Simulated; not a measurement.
## Perturbing Ge2Pt

Base: a COD entry, ions relaxed with PBE at fixed cell.

```
Ge Pt
1.0
     5.77900    0.00000    0.00000
     0.00000    6.19700    0.00000
     0.00000    0.00000    2.91400
Ge Pt
4 2
Direct
  0.16570 0.62806 0.00000
  0.83430 0.37194 0.00000
  0.33430 0.12806 0.50000
  0.66570 0.87194 0.50000
  0.00000 0.00000 0.00000
  0.50000 0.50000 0.50000
```

Atoms are numbered from 1 in the order listed; like atoms form one site, named after its first atom.

Method: Kohn–Sham DFT, PBE, plane waves and PAW, scalar-relativistic, 420 eV cutoff, Γ-centred 8×8×16 k-points, Fermi–Dirac smearing 0.05 eV.

(1) Variant: z compressed by 2 %, ions relaxed. What happens to the gradients (10²¹ V/m²)?

Results:

(1) 

| site | atoms | V_zz base | η base | V_zz variant | η variant |
| --- | --- | --- | --- | --- | --- |
| Ge | 1, 2, 3, 4 | 9.64 | 0.61 | 9.76 | 0.51 |
| Pt | 5, 6 | 15.15 | 0.42 | 13.09 | 0.58 |

The largest change of V_zz is on Pt, from 15.15 to 13.09. In per cent, |V_zz| changes by +1 on Ge, -14 on Pt (all sites that start above 2). Where |V_zz| stays above 0.1, η moves most on Pt, from 0.42 to 0.58.

With no gap above 0.1 eV, as in a metal, the gradients can converge slowly in k. Spin–orbit coupling is left out, which by the program's warning shifts gradients at and beside heavy atoms such as Pt by some per cent, and by up to a factor of two.
For the base: At this cell the PBE pressure is 6 GPa, so with PBE the cell would grow if it were relaxed.
For the variant: At this changed cell the PBE pressure is 9 GPa.

Of two timed runs behind this (inputs of 6 atoms), the shorter took 46 s of wall time and the longer 58 s, on one thread of AMD EPYC 9R45 (Zen 5). Launch command: `dft run input.yaml --threads 1 --pin off --max-ram 3072MiB --backend cpu --events-out ev --progress --plain --runs-dir out`. The hosts were shared, so the times are rough. The program was a development build.
